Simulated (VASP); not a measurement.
Input of a VASP 6.6.1 run:

The input INCAR:

```
SYSTEM = CoO2
  PREC = Accurate
  ENCUT = 520
  EDIFF = 1E-7
  ISMEAR = -1
  SIGMA = 0.05
  LREAL = .FALSE.
  LASPH = .TRUE.
  NELM = 150
  ALGO = Normal
  ISIF = 2
  LWAVE = .FALSE.
  LCHARG = .FALSE.
  ISPIN = 2
  MAGMOM = 2 0 0
  LORBIT = 11
  LMAXMIX = 4
  GGA = PE
  NBANDS = 22
```

Contents of KPOINTS:

```
Automatic mesh
0
G
  11 11 6
  0 0 0
```

File POSCAR:

```
CoO2
1.0
    2.8208000000      0.0000000000      0.0000000000
   -1.4104000000      2.4428844590      0.0000000000
    0.0000000000      0.0000000000      4.2403000000
Co O
1 2
Direct
    0.0000000000      0.0000000000      0.0000000000
    0.6666666667      0.3333333333      0.8000000000
    0.3333333333      0.6666666667      0.2000000000
```

Potentials or basis: VASP PAW PBE potentials, release 64 (Co, O).

Launch:

```console
$ cat potpaw_PBE.64/Co/POTCAR potpaw_PBE.64/O/POTCAR > POTCAR
$ mpirun -np 1 vasp_std > vasp.out
```

(1) Estimate the net moment.

(2) Predict the site moments.

Answers

(1) 0.66 μB per cell.

(2) Co +0.48; O +0.08 μB.

Caveat: a cell with one magnetic atom can't hold antiferromagnetic order, which such compounds often take.

Run time: the PBE single point behind this (3 atoms in its input) took 63 s of wall time on one MPI rank of Intel Xeon Platinum 8488C (Sapphire Rapids). The host was shared, so the time is rough.
